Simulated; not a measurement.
**How TePb answers to pressure**

```
Te Pb
1.0
     0.00000    3.22700    3.22700
     3.22700    0.00000    3.22700
     3.22700    3.22700    0.00000
Te Pb
1 1
Direct
  0.50000 0.50000 0.50000
  0.00000 0.00000 0.00000
```

The conventional cell has a = 6.454 Å, b = 6.454 Å, c = 6.454 Å, α = 90.00°, β = 90.00°, γ = 90.00°. Te (atom 1) is surrounded by 6 Pb at 3.23 Å. Around Pb (atom 2) lie 6 Te at 3.23 Å.

The cell is COD entry 9008696, as deposited and not checked against the literature; nothing was relaxed.

Spin–orbit coupling is left out, though it moves levels of the heavy atoms by tenths of an eV or more.

All numbers below come from DFT, PBE, all-electron LAPW, scalar-relativistic.

Sampling and basis: a Γ-centred 10×10×10 k mesh, Fermi–Dirac smearing of 0.03 eV, basis error target 0.5 meV/atom, no spin polarisation.

The cell is scaled evenly with fractional coordinates held. Semilocal gaps are too small, but their slopes carry over better.

```json
{"V/V(cell)": "0.9750", "P (GPa)": "3.62", "gap on the k mesh (eV)": "0.664"}
{"V/V(cell)": "1.0000", "P (GPa)": "2.32", "gap on the k mesh (eV)": "0.721"}
{"V/V(cell)": "1.0250", "P (GPa)": "1.18", "gap on the k mesh (eV)": "0.773"}
{"V/V(cell)": "1.0500", "P (GPa)": "0.18", "gap on the k mesh (eV)": "0.819"}
```

Q: From the rows at 0.9750 and 1.0250, what is the bulk modulus at the cell's volume?

A: B = −ΔP/Δln V = −[(1.18) − (3.62)]/0.05001 = 48.8 GPa. This is the modulus at 2.32 GPa, not at zero pressure.

Q: What are the gap's volume deformation potential and pressure coefficient?

A: dEg/dln V = (0.773 − 0.664)/0.05001 = 2.18 eV, and dEg/dP = −(dEg/dln V)/B = -45 meV/GPa: pressure narrows the gap.

Q: Predict the row at V/V(cell) = 0.9500. How far is a linear estimate of P off?

A: P = 5.10 GPa, gap 0.601 eV. The linear estimate P(cell) − B ln(V/V(cell)) = 4.82 GPa misses by 0.28 GPa, since the modulus grows under compression.

Run times: 5 timed runs behind this (inputs of 2 atoms) needed 17 to 31 s of wall time each (median 18 s), on one thread of Intel Xeon Platinum 8259CL (Skylake/Cascade Lake). Launch command: `dft run input.yaml --threads 1 --pin off --max-ram 2048MiB --backend cpu --events-out ev --progress --plain --runs-dir out`. The hosts were shared, so the times are rough. The program was a development build.
